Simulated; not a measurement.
CuO:

```
Cu O
1.0
     2.34185   -1.71130    0.00000
    -1.49182   -1.71130   -5.05787
     2.34185    5.13390    0.00000
Cu O
4 4
Direct
  0.32133 0.95658 0.29054
  0.67867 0.04342 0.70946
  0.32256 0.52186 0.68365
  0.67744 0.47814 0.31635
  0.41767 0.70732 0.00990
  0.41393 0.79268 0.65850
  0.22494 0.34817 0.07342
  0.94346 0.15183 0.25818
```

The cell isn't the ideal one: a zone-boundary wave of random shape, sigma 0.4 Å.

Base run:

| Item | Value |
| --- | --- |
| Program | unnamed code |
| Functional | LDA |
| Potentials or basis | built-in PAW |
| Cutoff | 420 eV (not typed: the program's choice for these potentials) |
| k mesh | 9 × 5 × 5 |
| Occupations | fermi-dirac, width 0.05 eV |
| Spin | no spin polarisation |
| Hubbard terms | Cu d U = 1 eV |

Its results: band gap on the k mesh none (metal or under the smearing width); pressure 40.0 GPa; largest force 15.063 eV/Å.

**Question.** The run is repeated on the same cell with these changes: hubbard terms from Cu d U = 1 eV to Cu d U = 8 eV. What comes out?

**Answer.** Band gap on the k mesh none (metal or under the smearing width); pressure 44.9 GPa; largest force 16.309 eV/Å.

Caveats: the pressure on the cell as given is tens of GPa; the run has no spin polarisation; U without spin polarisation on a metal has little footing; the PAW data sets come from PBE, with cores solved anew for the run's functional, which leaves a small shift of forces and pressure; forces of over 1 eV/Å show positions far from the minimum, so gaps and moduli don't describe the material at rest.

Timing: two timed runs behind this (LDA+U band structure; inputs of 8 atoms) took 50 s of wall time each, on 4 threads of Arm Neoverse V2. Launch command: `dft run input.yaml --threads 4 --pin off --max-ram 11264MiB --backend cpu --events-out ev --progress --plain --runs-dir out`. The hosts were shared, so the times are rough. The program was a development build.
